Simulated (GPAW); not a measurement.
The system is TePd.

```
Te Pd
1.0
     4.15210    0.00000    0.00000
    -2.07605    3.59582    0.00000
     0.00000    0.00000    5.67190
Te Pd
2 2
Cartesian
  2.0761 1.1986 4.2539
  0.0000 2.3972 1.4180
  0.0000 0.0000 2.8359
  0.0000 0.0000 0.0000
```

* Program: GPAW 26.7.0
* Task: relaxation of cell and atoms
* Functional: PBEsol
* Dispersion: D3
* Potentials or basis: PAW data sets generated in the run's folder for this functional
* Cutoff: 600 eV
* Basis: pw
* k mesh: 5 × 5 × 4
* Occupations: fermi-dirac, width 0.05 eV
* Spin: no spin polarisation

At the start: pressure -4.3 GPa; volume 21.17 Å³/atom.

**Question.** Where does the relaxation end?

**Answer.** Over 7 steps the energy falls by 11.4 meV/atom and the volume is 20.38 Å³/atom (-3.7 %); space group P6_3/mmc (No. 194, to 0.05 Å).

The path:
```csv
step,energy change (eV),largest force (eV/Å),pressure (GPa),volume (Å³)
1,0.0000,0.0002,-4.26,84.68
2,-0.0128,0.0000,-3.65,84.17
3,-0.0452,0.0001,0.26,81.31
4,-0.0453,0.0000,0.00,81.48
5,-0.0453,0.0005,-0.03,81.50
6,-0.0457,0.0007,-0.13,81.56
7,-0.0458,0.0007,-0.07,81.51
```

Final structure:
```
CELL_PARAMETERS angstrom
4.10901 0.00000 0.00000
-2.05450 3.55851 0.00000
0.00000 0.00000 5.57459
ATOMIC_POSITIONS crystal
Te 0.66667 0.33333 0.75001
Te 0.33333 0.66667 0.24999
Pd 0.00000 0.00000 0.50000
Pd 0.00000 0.00000 0.00000
```

Caveat: the real-space grid changes only in steps as the cell moves; pairwise dispersion overbinds metals, which lowers pressure and volume.

Time and hardware: the PBEsol+D3 cell relaxation behind this (4 atoms in its input) took 2.6 min of wall time on one thread of AMD EPYC 7B13 (Zen 3). The host was shared with other jobs, which can slow a run.
